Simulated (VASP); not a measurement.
## HCl: single point with PBEsol

HCl:

```xyz
2
Lattice="-2.0864 2.9025 2.1765 2.0304 -2.8729 2.0827 2.0681 2.8594 -2.1374" Properties=species:S:1:pos:R:3 pbc="T T T"
H    -0.0169    0.0166    2.9427
Cl   -0.0764    0.0326    4.1615
```

The cell comes from a database or a generator and needn't be the stable form of this composition.

The cell isn't the ideal one: all atoms moved at random, cell strained at random.

| Quantity | Value |
| --- | --- |
| Program | VASP 6.6.1 |
| Task | single point |
| Functional | PBEsol |
| Potentials or basis | VASP PAW PBE potentials, release 64 (H, Cl) |
| Cutoff | 520 eV |
| k mesh | 8 × 8 × 8 |
| Occupations | gaussian, width 0.02 eV |
| Spin | no spin polarisation |

```
Pressure               : 3.1 GPa
Largest force          : 2.468 eV/Å
Band gap on the k mesh : 5.41 eV, direct
```

Forces in eV/Å, atoms in the order of the input:
```
H    0.130 -0.030 -2.464
Cl  -0.130  0.030  2.464
```

Stress tensor (GPa, compression positive):
```
-0.02 -0.01 -0.45
-0.01 -0.38  0.09
-0.45  0.09  9.76
```

Levels at points of the mesh, in eV from the valence-band top:
```tsv
k point	band 1	band 2	band 3	band 4	band 5	band 6	band 7	band 8	band 9
(0.00, 0.00, 0.00)	-13.99	-3.95	-0.03	0.00	5.41	9.00	11.87	12.97	13.81
(0.50, 0.00, 0.00)	-13.83	-4.68	-0.47	-0.13	8.44	9.53	10.74	11.87	12.59
(0.00, 0.50, 0.00)	-13.78	-4.57	-0.76	-0.45	8.35	9.59	9.92	11.78	15.05
(0.50, 0.50, 0.00)	-13.85	-4.03	-1.20	-0.14	6.34	10.60	10.71	11.57	15.19
(0.00, 0.00, 0.50)	-13.85	-4.04	-1.21	-0.15	6.33	10.55	10.75	11.59	15.17
(0.50, 0.00, 0.50)	-13.79	-4.62	-0.69	-0.39	8.29	9.76	9.98	11.59	15.36
(0.00, 0.50, 0.50)	-13.82	-4.67	-0.53	-0.14	8.44	9.56	10.74	11.80	12.47
(0.50, 0.50, 0.50)	-13.80	-4.20	-1.11	-0.40	5.97	9.37	11.99	14.87	15.11
```

It took 37 s on 1 thread of Intel(R) Xeon(R) 6975P-C (Granite Rapids), on a shared host, peak memory 0.26 GiB.

Caveat: the PAW data sets were made with another functional, which shifts forces and pressure a little. A k mesh can miss the band edges.
